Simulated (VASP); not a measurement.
# BAs: relaxation with set parts of the cell free, by free to move

BAs, P1 (no. 1), 8 atoms in the cell. PBE, constrained relaxation; PAW potentials As, B (PBE set).

| Free to move | Volume (Å³/atom) | Pressure in a fresh run at the final cell (GPa) | Pressure printed at the end of the relaxation (GPa) | Ionic steps, all stages | Electronic steps, all stages |
|---|---|---|---|---|---|
| atoms | 13.847 | 1.20 | 1.20 | 12 | 81 |
| atoms, shape and volume | 13.970 | 0.00 | 0.00 | 13 | 90 |
| atoms and shape at fixed volume | 13.847 | 1.19 | 1.19 | 12 | 84 |
| atoms and volume | 13.971 | 0.00 | 0.00 | 13 | 87 |
| atoms and the z components of the lattice | 13.927 | 0.42 | 0.42 | 12 | 81 |
| atoms and the x and y components of the lattice | 13.932 | 0.37 | 0.37 | 13 | 86 |
| atoms and the y and z components of the lattice | 13.931 | 0.38 | 0.38 | 13 | 86 |

Limits: the start was distorted on purpose (random strain, atoms moved at random), so the space group given is the start's and not the crystal's.

## Input of the first row

INCAR.step1:
```
SYSTEM = BAs
PREC = Accurate ; ENCUT = 450
EDIFF = 1E-6 ; ISMEAR = 0
SIGMA = 0.05 ; LREAL = .FALSE.
LASPH = .TRUE. ; NELM = 100
ALGO = Normal ; LWAVE = .FALSE.
LCHARG = .FALSE. ; IBRION = 2
NSW = 60 ; ISIF = 2
EDIFFG = -0.01 ; POTIM = 0.5
KPAR = 4
```

INCAR.step3, as INCAR.step1 but for:
```
- IBRION = 2
- NSW = 60
- EDIFFG = -0.01
- POTIM = 0.5
+ NSW = 0
```

KPOINTS:
```
k-points
0
Gamma
  4 4 4
```

POSCAR.step1:
```
BAs
1.0
    4.7935090000     -0.0115020000     -0.0049330000
   -0.0115020000      4.8202490000      0.0245420000
   -0.0049330000      0.0245420000      4.7944160000
As B
4 4
Direct
    0.2562370000      0.2540160000      0.2508640000
    0.2402950000      0.7548260000      0.7519850000
    0.7477040000      0.2516910000      0.7511940000
    0.7557390000      0.7463470000      0.2529550000
   -0.0042250000     -0.0055030000     -0.0069920000
    0.0086850000      0.4964560000      0.4948420000
    0.4953350000     -0.0064150000      0.4977480000
    0.5002300000      0.5085840000      0.0074030000
```

POSCAR.step3:
```
BAs
1.0
    4.7935090000     -0.0115020000     -0.0049330000
   -0.0115020000      4.8202490000      0.0245420000
   -0.0049330000      0.0245420000      4.7944160000
As B
4 4
Direct
    0.2495486446      0.2500705927      0.2501979127
    0.2495570484      0.7500868648      0.7502368462
    0.7495660939      0.2501149869      0.7502204987
    0.7495796585      0.7500961608      0.2502409154
    0.0004317372      0.9999111739      0.9997833341
    0.0004431453      0.4999065946      0.4997724597
    0.5004464338      0.9998827275      0.4997735116
    0.5004272383      0.4999328988      0.9997735216
```

Commands (each step's output is kept before the next begins):
```
cat potpaw_PBE.64/As/POTCAR potpaw_PBE.64/B/POTCAR > POTCAR
cp INCAR.step1 INCAR
cp POSCAR.step1 POSCAR
mpirun -np 4 vasp_std > vasp.out
cp CONTCAR POSCAR
mpirun -np 4 vasp_std > vasp.out
cp CONTCAR POSCAR
cp INCAR.step3 INCAR
cp POSCAR.step3 POSCAR
mpirun -np 4 vasp_std > vasp.out
```

Changes of the last row against the first:
```
(steps 1 and 2)
- ISIF = 2
+ ISIF = 3
+ LATTICE_CONSTRAINTS = .FALSE. .TRUE. .TRUE.
```

VASP 6.6.1 took 259 s on 4 cores (AMD EPYC 7571), a shared host.
